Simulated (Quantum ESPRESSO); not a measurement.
**CuO (Tenorite) under changes of volume**

One of the cells (10.135 Å³/atom); the others are scaled copies at fixed shape and fractional positions:

```
Cu O
1.0
     2.34185   -1.71130    0.00000
     2.34185    1.71130    0.00000
    -0.85003    0.00000    5.05787
Cu O
2 2
Cartesian
  0.7459 -0.8557 2.5289
  1.1709 0.8557 0.0000
  1.7043 0.2793 3.7934
  2.1293 -0.2793 1.2645
```

```yaml
Program: Quantum ESPRESSO 7.5
Functional: r2SCAN
Potentials_or_basis: SG15 PBE 1.2
Cutoff: 1197 eV
Density_cutoff: 4789 eV
k_mesh: 4 × 4 × 2
Occupations: fermi-dirac, width 0.05 eV
Spin: no spin polarisation
```

```tsv
volume (Å³/atom)	energy over the lowest point (meV/atom)	pressure (GPa)
9.527	19.06	11.8
9.730	7.15	7.0
9.932	1.01	2.7
10.135	0.00	-1.1
10.338	3.58	-4.5
10.540	11.24	-7.6
10.743	?	?
```

**Question.** What does the run at 10.743 Å³/atom give?

**Answer.** Energy over the lowest point 22.54 meV/atom; pressure -10.3 GPa.

Worked out: A Birch-Murnaghan fit of order 3 (a polynomial in V^(-2/3)) to the other rows has its minimum at 10.08 Å³/atom with B0 = V·E''(V) = 186 GPa and B' = 4.6 at fixed shape and positions, which overstates the stiffness. It gives 22.61 meV/atom at 10.743 Å³/atom, against the run's 22.54, and -dE/dV = -10.3 GPa, against -10.3.

Energies are extrapolated to zero smearing.

Caveats: all runs use coarse meshes; the potentials were made for another functional, which shifts forces and pressure; the run has no spin polarisation.

Timing: 7 timed runs behind this (r2SCAN single point; inputs of 4 atoms) took 28 to 30 s of wall time each (median 28 s), on 2 MPI ranks of AMD EPYC 9R45 (Zen 5). Launch command: `OMP_NUM_THREADS=1 mpirun -n 2 pw.x -nk 2 -in pw.in > pw.out`. The hosts were shared, so the times are rough.
